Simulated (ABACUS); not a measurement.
## TiPt under changes of volume

One of the cells (16.261 Å³/atom); the others are scaled copies at fixed shape and fractional positions:

```
Pt Ti
1.0
     3.19200    0.00000    0.00000
     0.00000    3.19200    0.00000
     0.00000    0.00000    3.19200
Pt Ti
1 1
Cartesian
  0.0000 0.0000 0.0000
  1.5960 1.5960 1.5960
```

- Program: ABACUS 3.10.1
- Functional: PBE
- Potentials or basis: PseudoDojo NC SR 0.4.1 PBE standard
- Cutoff: 1143 eV
- Density cutoff: 4572 eV
- Basis: plane waves
- k mesh: 8 × 8 × 8
- Occupations: fermi-dirac, width 0.05 eV
- Spin: no spin polarisation

| volume (Å³/atom) | energy over the lowest point (meV/atom) | pressure (GPa) |
| --- | --- | --- |
| 15.286 | 23.69 | 10.3 |
| 15.611 | ? | ? |
| 15.936 | 0.00 | 1.6 |
| 16.261 | 0.46 | -2.0 |
| 16.587 | 7.98 | -5.3 |
| 16.912 | 21.78 | -8.2 |
| 17.237 | 41.20 | -10.8 |

Task: What does the run at 15.611 Å³/atom give?

Result: Energy over the lowest point 7.43 meV/atom; pressure 5.7 GPa.

Worked out: A Birch-Murnaghan fit of order 3 (a polynomial in V^(-2/3)) to the other rows has its minimum at 16.08 Å³/atom with B0 = V·E''(V) = 183 GPa and B' = 4.6. It gives 7.43 meV/atom at 15.611 Å³/atom, against the run's 7.43, and -dE/dV = 5.8 GPa, against 5.7.

Energies are extrapolated to zero smearing.

Time and hardware: 7 timed runs behind this (PBE equation of state; inputs of 2 atoms) took 7 to 9.2 s of wall time each (median 7.8 s), on 4 MPI ranks of Intel Xeon Platinum 8488C (Sapphire Rapids). Launch command: `OMP_NUM_THREADS=1 mpirun -np 4 abacus > log`. The hosts were shared with other jobs, which can slow a run.
